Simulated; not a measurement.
## Calculated field gradients at the nuclei for ThF4

The cell is a COD entry whose atoms were relaxed with PBE, the cell held.

```
Th F
1.0
     6.52450   -5.56000    0.00000
     6.52450    5.56000    0.00000
    -5.05581    0.00000    6.88013
Th F
6 24
Cartesian
  5.2605 3.1810 1.7200
  2.7326 -3.1810 5.1601
  7.5218 -0.7983 2.2874
  2.9993 -0.7983 1.1527
  0.4714 0.7983 4.5928
  4.9939 0.7983 5.7274
  3.2622 -2.7800 0.0000
  0.7343 2.7800 3.4401
  7.3728 3.8597 1.0337
  3.1483 3.8597 2.4063
  0.6204 -3.8597 5.8464
  4.8449 -3.8597 4.4738
  11.2636 -0.6024 0.3034
  -0.7425 -0.6024 3.1367
  -3.2704 0.6024 6.5768
  8.7357 0.6024 3.7434
  5.2605 -1.1503 1.7200
  2.7326 1.1503 5.1601
  6.6444 1.3343 1.9347
  3.8767 1.3343 1.5054
  1.3488 -1.3343 4.9455
  4.1165 -1.3343 5.3747
  0.3962 2.2870 6.3980
  5.0691 2.2870 3.9222
  7.5970 -2.2870 0.4821
  2.9241 -2.2870 2.9579
  8.7621 0.3304 0.7259
  1.7590 0.3304 2.7142
  -0.7689 -0.3304 6.1543
  6.2342 -0.3304 4.1659
```

Sites (sets of like atoms) are named by element and the number of their first atom in this list.

The numbers come from a DFT calculation (PBE, plane waves and PAW, scalar-relativistic, 420 eV cutoff, Γ-centred 3×3×4 k-points, Fermi–Dirac smearing 0.02 eV).

Conventions: |V_zz| ≥ |V_yy| ≥ |V_xx|, η = (V_xx − V_yy)/V_zz, C_Q = eQV_zz/h. Directions are in the Cartesian axes of the cell vectors above, for the atom listed; none is given where the gradient is under 0.02 or η is above 0.95.

```csv
site,first atom,first shell,V_zz (10²¹ V/m²),η,"direction of V_zz (x, y, z)"
Th1,1,8 F at 2.32–2.38 Å,37.0,0.20,0.68 0.00 0.73
Th3,3,8 F at 2.29–2.36 Å,35.3,0.37,0.50 -0.13 0.86
F7,7,"2 Th at 2.31 Å, angle 180°",5.31,0.47,-0.13 0.86 0.49
F9,9,"2 Th at 2.32–2.34 Å, angle 159°",5.59,0.27,0.93 0.34 -0.16
F13,13,"2 Th at 2.33–2.36 Å, angle 161°",5.68,0.25,-0.37 0.70 -0.61
F17,17,"2 Th at 2.36 Å, angle 163°",5.72,0.08,0.98 0.00 0.20
F19,19,"2 Th at 2.32–2.33 Å, angle 165°",5.92,0.41,-0.46 0.88 -0.10
F23,23,"2 Th at 2.34–2.38 Å, angle 162°",5.79,0.16,-0.09 0.52 0.85
F27,27,"2 Th at 2.29–2.33 Å, angle 162°",5.66,0.37,-0.57 -0.37 0.74
```

At F7, F9, F13, F17, F19 and F23 and others V_zz points along the line of its two bonds (within 3°) in each case.

Spin–orbit coupling is left out, which shifts gradients on Th by tens of per cent.

Run time: a run of the calculation behind this (30 atoms in its input) took 2.3 min (wall time) on one thread of Intel Xeon 6975P-C (Granite Rapids), with a peak memory of 1.4 GiB. Command: `dft run input.yaml --threads 1 --pin off --max-ram 3072MiB --backend cpu --events-out ev --progress --plain --runs-dir out`. The host was shared with other jobs. The program was a development build.
